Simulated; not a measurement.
## NbN: a fit and a missing row

NbN, P-6m2, a = 2.953 Å, c = 2.876 Å. This isn't the usual stable structure of the compound. The program: r2SCAN, PAW, 500 eV, Γ-centred 18×18×14 mesh on 2 atoms, Gaussian smearing 0.10 eV; no spin polarisation. Shape and atoms are relaxed at each volume; pressure is positive in compression.

```
V (Å³/atom) P (GPa)
     10.209    23.28
     10.535    10.73
     10.861     0.01
     11.187        ?
     11.512   -16.97
```

**Question.** Take V0 = 10.861 Å³/atom, count pressures from its P0 = 0.01 GPa, fit the third-order Birch–Murnaghan form to the other rows, and predict the missing pressure.

**Answer.** With the Eulerian strain f = ½[(V0/V)^(2/3) − 1] and y = (P − P0)/[3f(1 + 2f)^(5/2)], the form is the line y = B0 + 1.5 B0 (B0′ − 4) f. Rows (f, y): 0.02107, 332.0; 0.01026, 331.0; -0.01903, 327.7. Means f = 0.004100, y = 330.23; Σ(Δf)² = 0.0008609, ΣΔfΔy = 0.09330; the slope is their ratio. y = 329.8 + 108.4 f GPa, so B0 = 329.8 GPa and B0′ = 4 + 2 × (108.4)/(3 × 329.8) = 4.22. At V = 11.187, f = -0.00976, y = 328.74 and P = -9.15 GPa. The run gave -9.16 GPa, so the fit is 0.01 GPa too high, a small miss on the scale of the series.

Cost: 5 runs of about 5.1 core-minutes in all, on Intel Xeon Platinum 8488C (Sapphire Rapids) (shared hosts).